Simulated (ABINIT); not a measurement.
# HfTe2 (P-3m1) in ABINIT: settings compared

Aim: see how the results for HfTe2 move with the level of theory and the settings. Levels: PBEsol, r2SCAN, PBE. Tasks: single point.

Program: ABINIT 10.8.3 (patched build). These are calculated values, not measurements. Logs are shortened: lines on timing, memory, paths and dates and some standing lists are left out, and cuts for length are marked. The log counts tension as positive stress, the text compression.

**1. The crystal as given**

It takes space group P-3m1 (No. 164, trigonal). The conventional cell has a = 3.992 Å, b = 3.992 Å, c = 7.032 Å, α = 90.00°, β = 90.00°, γ = 120.00°. Around Hf (site symmetry -3m) lie 6 Te at 2.89 Å. Around Te (site symmetry 3m) lie 3 Hf at 2.89 Å.

The cell is a database's computed one.

**2. Single point, PBEsol**

Contents of run.abi:

```
# Pseudopotentials
pp_dirpath "./"
pseudos "Hf.GGA_PBE-JTH.xml, Te.GGA_PBE-JTH.xml"

# Structure
acell 3.9924001523 3.9924001524 7.03236271 Angstrom
rprim
     1.0000000000     0.0000000000     0.0000000000
    -0.5000000000     0.8660254038     0.0000000000
     0.0000000000     0.0000000000     1.0000000000
ntypat 2
znucl 72 52
natom 3
typat 1 2 2
xred
     0.0000000000     0.0000000000     0.0000000000
     0.6666666667     0.3333333333     0.7526993500
     0.3333333333     0.6666666667     0.2473006500

# Plane-wave basis
ecut 17.0
pawecutdg 34.0

# k points
kptopt 1
ngkpt 10 10 5
nshiftk 1
shiftk 0.0 0.0 0.0

# Exchange and correlation
ixc -116133

# Bands and occupations
nband 16
occopt 3
tsmear 0.00183747

# SCF cycle
nstep 100
tolvrs 1.0e-9

# Output
iomode 3
prtwf 0
prteig 0
prtebands 0
prtden 1
prtvha 1
prtvclmb 1
prtpot 1
```

Potentials or basis: JTH PAW PBE v2.0.

Started as:

```console
> abinit run.abi > log 2>&1
```

run.abo:

```text
.Version 10.8.3 of ABINIT
 Symmetries : space group P-3 m 1 (#164); Bravais hP (primitive hexag.)
================================================================================
 Values of the parameters that define the memory need of the present run
     intxc =       0    ionmov =       0      iscf =      17    lmnmax =      18
     lnmax =       6     mgfft =      50  mpssoang =       3    mqgrid =    3489
     natom =       3  nloc_mem =       2    nspden =       1   nspinor =       1
    nsppol =       1      nsym =      12    n1xccc =       1    ntypat =       2
    occopt =       3   xclevel =       2
       mpw =        2205          nfft =       45000          nkpt =          58
 PAW method is used; the additional fine FFT grid is defined by:
   mgfftf=        72    nfftf =    115200
================================================================================
================================================================================

--------------------------------------------------------------------------------
------------- Echo of variables that govern the present computation ------------
--------------------------------------------------------------------------------
 -outvars: echo values of preprocessed input variables --------
            acell      7.5445428729E+00  7.5445428731E+00  1.3289239540E+01 Bohr
              amu      1.78490000E+02  1.27600000E+02
             ecut      1.70000000E+01 Hartree
                       outvar_i_n : Printing only first  50 k-points.
              ixc     -116133
                       outvar_i_n : Printing only first  50 k-points.
         kptrlatt       10    0    0      0   10    0      0    0    5
          kptrlen      6.64461977E+01
            natom           3
            nband          16
            ngfft          30      30      50
          ngfftdg          40      40      72
             nkpt          58
            nstep         100
             nsym          12
           ntypat           2
                       prtocc : prtvol=0, do not print more k-points.
           occopt           3
        pawecutdg      3.40000000E+01 Hartree
         pawxcdev           0
        prtebands           0
           prteig           0
           prtpot           1
         prtvclmb           1
           prtvha           1
            prtwf           0
            rprim      1.0000000000E+00  0.0000000000E+00  0.0000000000E+00
                      -5.0000000000E-01  8.6602540380E-01  0.0000000000E+00
                       0.0000000000E+00  0.0000000000E+00  1.0000000000E+00
          spgroup         164
           tolvrs      1.00000000E-09
           tsmear      1.83747000E-03 Hartree
            typat      1  2  2
           useylm           1
                       outvars : Printing only first  50 k-points.
           xangst      0.0000000000E+00  0.0000000000E+00  0.0000000000E+00
                       1.9962000761E+00  1.1525066514E+00  5.2932548408E+00
                      -3.3333368524E-11  2.3050133027E+00  1.7391078692E+00
            xcart      0.0000000000E+00  0.0000000000E+00  0.0000000000E+00
                       3.7722714364E+00  2.1779219294E+00  1.0002801964E+01
                      -6.2990937365E-11  4.3558438588E+00  3.2864375762E+00
             xred      0.0000000000E+00  0.0000000000E+00  0.0000000000E+00
                       6.6666666667E-01  3.3333333333E-01  7.5269935000E-01
                       3.3333333333E-01  6.6666666667E-01  2.4730065000E-01
            znucl       72.00000   52.00000

================================================================================

 chkinp: Checking input parameters for consistency.

================================================================================
== DATASET  1 ==================================================================

--- !DatasetInfo
iteration_state: {dtset: 1, }
dimensions: {natom: 3, nkpt: 58, mband: 16, nsppol: 1, nspinor: 1, nspden: 1, mpw: 2205, }
cutoff_energies: {ecut:  17.0, pawecutdg:  34.0, }
electrons: {nelect:   2.40000000E+01, charge:   0.00000000E+00, occopt:   3.00000000E+00, tsmear:   1.83747000E-03, }
meta: {optdriver: 0, ionmov: 0, optcell: 0, iscf: 17, paral_kgb: 0, }
...

 Real(R)+Recip(G) space primitive vectors, cartesian coordinates (Bohr,Bohr^-1):
 R(1)=  7.5445429  0.0000000  0.0000000  G(1)=  0.1325461  0.0765255  0.0000000
 R(2)= -3.7722714  6.5337658  0.0000000  G(2)=  0.0000000  0.1530511  0.0000000
 R(3)=  0.0000000  0.0000000 13.2892395  G(3)=  0.0000000  0.0000000  0.0752489
 Unit cell volume ucvol=  6.5508344E+02 bohr^3
 Angles (23,13,12)=  9.00000000E+01  9.00000000E+01  1.20000000E+02 degrees

 Coarse grid specifications (used for wave-functions):

 getcut: wavevector=  0.0000  0.0000  0.0000  ngfft=  30  30  50
         ecut(hartree)=     17.000   => boxcut(ratio)=   2.02712

 Fine grid specifications (used for densities):

 getcut: wavevector=  0.0000  0.0000  0.0000  ngfft=  40  40  72
         ecut(hartree)=     34.000   => boxcut(ratio)=   2.01987
[... 62 lines left out ...]
etotal    :  -6.68508955E+01
entropy   :   0.00000000E+00
fermie    :  -2.20042841E-01
cartesian_stress_tensor: # hartree/bohr^3
- [  8.40748591E-05,   2.54485549E-13,   0.00000000E+00, ]
- [  2.54485549E-13,   8.40748576E-05,   0.00000000E+00, ]
- [  0.00000000E+00,   0.00000000E+00,   4.21242612E-05, ]
pressure_GPa:  -2.0622E+00
xred      :
- [  0.0000E+00,   0.0000E+00,   0.0000E+00, Hf]
- [  6.6667E-01,   3.3333E-01,   7.5270E-01, Te]
- [  3.3333E-01,   6.6667E-01,   2.4730E-01, Te]
cartesian_forces: # hartree/bohr
- [ -6.66212807E-28,  -1.92319072E-27,  -0.00000000E+00, ]
- [  4.75866291E-28,   1.04401782E-27,   2.88103117E-04, ]
- [  1.90346516E-28,   8.79172899E-28,  -2.88103117E-04, ]
force_length_stats: {min:   2.03531374E-27, max:   2.88103117E-04, mean:   1.92068744E-04, }
...

 Integrated electronic density in atomic spheres:
 ------------------------------------------------
 Atom  Sphere_radius  Integrated_density
    1        2.41119          9.35084709
    2        2.31107          3.18352203
    3        2.31107          3.18352203

================================================================================

 ----iterations are completed or convergence reached----

 Mean square residual over all n,k,spin=   94.547E-08; max=  17.107E-05
 reduced coordinates (array xred) for    3 atoms
       0.000000000000      0.000000000000      0.000000000000
       0.666666666667      0.333333333333      0.752699350000
       0.333333333333      0.666666666667      0.247300650000
 rms dE/dt=  1.8049E-03; max dE/dt=  3.8287E-03; dE/dt below (all hartree)
    1       0.000000000000      0.000000000000      0.000000000000
    2      -0.000000000000     -0.000000000000     -0.003828671330
    3      -0.000000000000     -0.000000000000      0.003828671330

 cartesian coordinates (angstrom) at end:
    1      0.00000000000000     0.00000000000000     0.00000000000000
    2      1.99620007613333     1.15250665137113     5.29325484078124
    3     -0.00000000003333     2.30501330274226     1.73910786921876

 cartesian forces (hartree/bohr) at end:
    1     -0.00000000000000    -0.00000000000000    -0.00000000000000
    2      0.00000000000000     0.00000000000000     0.00028810311672
    3      0.00000000000000     0.00000000000000    -0.00028810311672
 frms,max,avg= 1.3581311E-04 2.8810312E-04   0.000E+00  0.000E+00  0.000E+00 h/b

 cartesian forces (eV/Angstrom) at end:
    1     -0.00000000000000    -0.00000000000000    -0.00000000000000
    2      0.00000000000000     0.00000000000000     0.01481485791799
    3      0.00000000000000     0.00000000000000    -0.01481485791799
 frms,max,avg= 6.9837910E-03 1.4814858E-02   0.000E+00  0.000E+00  0.000E+00 e/A
 length scales=  7.544542872880  7.544542873068 13.289239539947 bohr
              =  3.992400152300  3.992400152400  7.032362710000 angstroms
 Fermi (or HOMO) energy (hartree) =  -0.22004   Average Vxc (hartree)=  -0.34497
 Eigenvalues (hartree) for nkpt=  58  k points:
 kpt#   1, nband= 16, wtk=  0.00200, kpt=  0.0000  0.0000  0.0000 (reduced coord)
  -2.53418   -1.37904   -1.37904   -1.37899   -0.66333   -0.61633   -0.40177   -0.29959
  -0.29959   -0.22741   -0.20781   -0.20781   -0.18795   -0.18667   -0.18667   -0.07187
      occupation numbers for kpt#   1
   2.00000    2.00000    2.00000    2.00000    2.00000    2.00000    2.00000    2.00000
   2.00000    1.96432    0.00256    0.00256    0.00000    0.00000    0.00000    0.00000
 prteigrs : prtvol=0 or 1, do not print more k-points.

--- !EnergyTerms
iteration_state     : {dtset: 1, }
comment             : Components of total free energy in Hartree
kinetic             :  1.01101309036032E+01
hartree             :  1.78379863224125E+01
xc                  : -1.69849194890901E+01
Ewald energy        : -4.19162367177709E+01
psp_core            :  1.14730161436965E+01
local_psp           : -2.46231240327147E+01
PAW spherical_terms : -2.27475798619031E+01
internal            : -6.68507267317665E+01
'-kT*entropy'       : -1.80811209313150E-04
total_energy        : -6.68509075429759E+01
total_energy_eV     : -1.81910586604628E+03
...

--- !EnergyTermsDC
iteration_state     : {dtset: 1, }
comment             : '"Double-counting" decomposition of free energy'
band_energy         : -1.96059587300181E+01
Ewald energy        : -4.19162367177709E+01
psp_core            :  1.14730161436965E+01
xc_dc               : -2.48977443784873E+01
PAW spherical_terms :  8.09620899543097E+00
internal            : -6.68507146871488E+01
'-kT*entropy'       : -1.80811209313150E-04
total_energy_dc     : -6.68508954983581E+01
total_energy_dc_eV  : -1.81910553829554E+03
...

--- !EnergyTermsWithPAWCore
iteration_state     : {dtset: 1, }
comment             : 'Components of total free energy, including PAW core contributions'
Total energy        : -2.86575298835459E+04
Total energy DC     : -2.86575298715013E+04
Total energy (eV)   : -7.79811114516911E+05
Total energy DC (eV): -7.79811114189161E+05
...

 Cartesian components of stress tensor (hartree/bohr^3)
  sigma(1 1)=  8.40748591E-05  sigma(3 2)=  0.00000000E+00
  sigma(2 2)=  8.40748576E-05  sigma(3 1)=  0.00000000E+00
  sigma(3 3)=  4.21242612E-05  sigma(2 1)=  2.54485549E-13

-Cartesian components of stress tensor (GPa)         [Pressure= -2.0622E+00 GPa]
- sigma(1 1)=  2.47356775E+00  sigma(3 2)=  0.00000000E+00
- sigma(2 2)=  2.47356771E+00  sigma(3 1)=  0.00000000E+00
- sigma(3 3)=  1.23933855E+00  sigma(2 1)=  7.48722336E-09

== END DATASET(S) ==============================================================
================================================================================

 -outvars: echo values of variables after computation  --------
            acell      7.5445428729E+00  7.5445428731E+00  1.3289239540E+01 Bohr
           etotal     -6.6850895498E+01
            fcart     -6.6621280678E-28 -1.9231907166E-27 -0.0000000000E+00
                       4.7586629056E-28  1.0440178176E-27  2.8810311672E-04
                       1.9034651622E-28  8.7917289901E-28 -2.8810311672E-04
            rprim      1.0000000000E+00  0.0000000000E+00  0.0000000000E+00
                      -5.0000000000E-01  8.6602540380E-01  0.0000000000E+00
                       0.0000000000E+00  0.0000000000E+00  1.0000000000E+00
           strten      8.4074859073E-05  8.4074857559E-05  4.2124261172E-05
                       0.0000000000E+00  0.0000000000E+00  2.5448554933E-13
           xangst      0.0000000000E+00  0.0000000000E+00  0.0000000000E+00
                       1.9962000761E+00  1.1525066514E+00  5.2932548408E+00
                      -3.3333368524E-11  2.3050133027E+00  1.7391078692E+00
             xred      0.0000000000E+00  0.0000000000E+00  0.0000000000E+00
                       6.6666666667E-01  3.3333333333E-01  7.5269935000E-01
                       3.3333333333E-01  6.6666666667E-01  2.4730065000E-01
 Calculation completed.
```

It took 83 s on 1 thread of Arm Neoverse V1, shared host; peak memory 0.19 GiB.

What came out:

* Free energy: -1819.1055 eV
* Largest force: 0.015 eV/Å
* Band gap on the k mesh: none (metal or under the smearing width)
* Valence electrons inside the program's atomic spheres: Hf 9.35; Te 3.18

Forces in eV/Å, atoms in the order of the input:
```
Hf   0.000  0.000  0.000
Te   0.000  0.000  0.015
Te   0.000  0.000 -0.015
```

Levels at points of the mesh, in eV from the Fermi level:
```csv
k point,band 9,band 10,band 11,band 12,band 13,band 14,band 15,band 16
"(0.00, 0.00, 0.00)",-2.16,-0.20,0.33,0.33,0.87,0.91,0.91,4.03
"(0.50, 0.00, 0.00)",-2.60,-2.32,-2.17,-1.25,0.12,2.37,2.38,3.39
```

Caveat: the cutoff is too short for stress, so the log's stress isn't used; the PAW data sets were made with another functional, which shifts forces and pressure a little; this functional lacks dispersion, which binds the layers, so the pressure and a relaxed spacing across them are unreliable.

(Part 1 of 2 ends here.)
